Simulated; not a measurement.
## Perturbing Ti6Ge5

Base: a refined structure from the COD, its atoms then relaxed with PBE in this cell.

```
CELL_PARAMETERS angstrom
-3.97700 8.45750 2.61650
3.97700 -8.45750 2.61650
3.97700 8.45750 -2.61650
ATOMIC_POSITIONS crystal
Ti 0.14165 0.11264 0.25429
Ti 0.85835 0.88736 0.74571
Ti 0.64165 0.38736 0.02901
Ti 0.35835 0.61264 0.97099
Ti 0.43689 0.24227 0.67916
Ti 0.56311 0.75773 0.32084
Ti 0.93689 0.25773 0.19463
Ti 0.06311 0.74227 0.80537
Ti 0.05851 0.75000 0.30851
Ti 0.44149 0.75000 0.69149
Ti 0.94149 0.25000 0.69149
Ti 0.55851 0.25000 0.30851
Ge 0.28886 0.29916 0.58802
Ge 0.71114 0.70084 0.41198
Ge 0.78886 0.20084 0.98970
Ge 0.21114 0.79916 0.01030
Ge 0.06787 0.40250 0.47037
Ge 0.93213 0.59750 0.52963
Ge 0.56787 0.09750 0.66537
Ge 0.43213 0.90250 0.33463
Ge 0.75000 0.75000 0.00000
Ge 0.25000 0.25000 0.00000
```

Atom numbers follow the list; atoms alike are taken as one site, whose name carries the number of the first.

All values are calculated (DFT, PBE, plane waves and PAW, scalar-relativistic, 420 eV cutoff, Γ-centred 8×8×8 k-points, Fermi–Dirac smearing 0.05 eV), not measured.

Question: Variant: z compressed by 2 %, ions relaxed. What happens to the gradients (10²¹ V/m²)?

Answer: 

```json
{"site": "Ti1", "atoms": "1, 2, 3, 4", "V_zz base": "2.03", "η base": "0.52", "V_zz variant": "2.40", "η variant": "0.00"}
{"site": "Ti5", "atoms": "5, 6, 7, 8", "V_zz base": "-2.44", "η base": "0.67", "V_zz variant": "-2.06", "η variant": "0.26"}
{"site": "Ti9", "atoms": "9, 10, 11, 12", "V_zz base": "-2.99", "η base": "0.92", "V_zz variant": "2.60", "η variant": "0.99"}
{"site": "Ge13", "atoms": "13, 14, 15, 16", "V_zz base": "-11.17", "η base": "0.58", "V_zz variant": "-11.15", "η variant": "0.50"}
{"site": "Ge17", "atoms": "17, 18, 19, 20", "V_zz base": "-11.11", "η base": "0.13", "V_zz variant": "-10.73", "η variant": "0.02"}
{"site": "Ge21", "atoms": "21, 22", "V_zz base": "-9.92", "η base": "0.92", "V_zz variant": "-9.79", "η variant": "0.89"}
```

The largest change of V_zz along a kept axis is on Ge17, from -11.11 to -10.73. In per cent, |V_zz| changes by -15 to +18 on Ti, -3 to 0 on Ge (all sites that start above 2, bar those whose gradient vanishes or changes sign or whose main axis turns by over 40°). Where |V_zz| stays above 0.1 and the axes keep their order, η moves most on Ti1, from 0.52 to 0.00. On Ti9 the largest principal value lies along another axis in the second run, so the two V_zz can't be compared directly.

The run finds no gap above 0.1 eV (a metal, or nearly one), so the gradients can move by 10 % or more with the k-mesh.

Time and hardware: two timed runs behind this (inputs of 22 atoms) took 6.7 min of wall time each, on 4 threads of Arm Neoverse V1. Launch command: `dft run input.yaml --threads 4 --pin off --max-ram 8192MiB --backend cpu --events-out ev --progress --plain --runs-dir out`. The hosts were shared, and the program was a development build.
